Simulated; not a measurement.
# MgZnO2 under changes of volume

One of the cells (9.921 Å³/atom); the others are scaled copies at fixed shape and fractional positions:

```
CELL_PARAMETERS angstrom
1.52181 0.87862 4.94647
-1.52181 0.87862 4.94647
0.00000 -1.75724 4.94647
ATOMIC_POSITIONS crystal
Zn 0.50000 0.50000 0.50000
Mg 0.00000 0.00000 0.00000
O 0.74709 0.74709 0.74709
O 0.25291 0.25291 0.25291
```

The cell comes from a database or a generator and needn't be the stable form of this composition.

| Item | Value |
| --- | --- |
| Program | unnamed code |
| Functional | PBEsol |
| Potentials or basis | built-in PAW |
| Cutoff | 420 eV (not typed: the program's choice for these potentials) |
| k mesh | 10 × 10 × 10 |
| Occupations | fermi-dirac, width 0.05 eV |
| Spin | no spin polarisation |

```csv
volume (Å³/atom),energy over the lowest point (meV/atom),pressure (GPa),gap on the mesh (eV),largest force (eV/Å)
9.326,2.19,3.7,2.71,0.183
9.524,0.00,-0.1,2.57,0.200
9.722,2.21,-3.5,2.44,0.215
9.921,8.43,-6.5,2.31,0.227
10.119,?,?,?,?
10.318,31.09,-11.6,2.07,0.246
10.516,46.87,-13.8,1.96,0.252
```

Q: What does the run at 10.119 Å³/atom give?

A: Energy over the lowest point 18.18 meV/atom; pressure -9.2 GPa; gap on the mesh 2.19 eV; largest force 0.237 eV/Å.

Worked out: A Birch-Murnaghan fit of order 3 (a polynomial in V^(-2/3)) to the other rows has its minimum at 9.52 Å³/atom with B0 = V·E''(V) = 171 GPa and B' = 4.2 at fixed shape and positions, which overstates the stiffness. It gives 18.13 meV/atom at 10.119 Å³/atom, against the run's 18.18, and -dE/dV = -9.2 GPa, against -9.2. A straight line through the other rows of the gap, of slope -6.24 eV per unit of ln V, gives 2.19 eV, against the run's 2.19.

Energies are extrapolated to zero smearing.

Caveats: the PAW data sets come from PBE, with cores solved anew for the run's functional, which leaves a small shift of forces and pressure.

A mesh can miss the band edges.

Cost: 7 timed runs behind this (PBEsol single point; inputs of 4 atoms) took 3 to 4.7 s of wall time each (median 3.2 s), on one thread of Intel Xeon at 2.3 GHz. Launch command: `dft run input.yaml --threads 1 --pin off --max-ram 3584MiB --backend cpu --events-out ev --progress --plain --runs-dir out`. The hosts were shared, so the times are rough. The program was a development build.
